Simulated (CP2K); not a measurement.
## TlI under changes of volume

One of the cells (36.991 Å³/atom); the others are scaled copies at fixed shape and fractional positions:

```
CELL_PARAMETERS angstrom
4.19800 0.00000 0.00000
0.00000 4.19800 0.00000
0.00000 0.00000 4.19800
ATOMIC_POSITIONS crystal
Tl 0.00000 0.00000 0.00000
I 0.50000 0.50000 0.50000
```

* Program: CP2K 2026.2
* Functional: PBEsol
* Potentials or basis: POTENTIAL_UZH Tl GTH-PBE-q13, I GTH-PBE-q7; TZVP-MOLOPT-PBE-GTH basis
* Density cutoff: 6123 eV
* k mesh: 6 × 6 × 6
* Occupations: fermi-dirac, width 0.05 eV
* Spin: no spin polarisation

```tsv
volume (Å³/atom)	energy over the lowest point (meV/atom)	pressure (GPa)	gap on the mesh (eV)
34.772	?	?	?
35.511	0.28	0.3	1.27
36.251	0.00	-0.2	1.35
36.991	1.78	-0.6	1.43
37.731	5.39	-1.0	1.50
38.471	10.56	-1.3	1.56
39.211	17.13	-1.6	1.63
```

Task: What does the run at 34.772 Å³/atom give?

Result: Energy over the lowest point 2.89 meV/atom; pressure 0.8 GPa; gap on the mesh 1.18 eV.

Worked out: A Birch-Murnaghan fit of order 3 (a polynomial in V^(-2/3)) to the other rows has its minimum at 35.97 Å³/atom with B0 = V·E''(V) = 23 GPa and B' = 5.5. It gives 2.92 meV/atom at 34.772 Å³/atom, against the run's 2.89, and -dE/dV = 0.9 GPa, against 0.8. A straight line through the other rows of the gap, of slope 3.61 eV per unit of ln V, extrapolates to 1.20 eV, against the run's 1.18.

Energies are extrapolated to zero smearing.

Caveats: the potentials were made for another functional, which shifts forces and pressure; spin-orbit coupling is left out, which as a rule narrows the gap of such compounds by several tenths of an eV; the basis of atomic orbitals isn't converged, which shifts pressures, moduli and gaps.

A mesh can miss the band edges.

Timing: 7 timed runs behind this (PBEsol single point; inputs of 2 atoms) took 28 to 46 s of wall time each (median 42 s), on one thread of Arm Neoverse N1. Launch command: `OMP_NUM_THREADS=1 cp2k.psmp -i tli_eos.inp -o tli_eos.out`. The hosts were shared, so the times are rough.
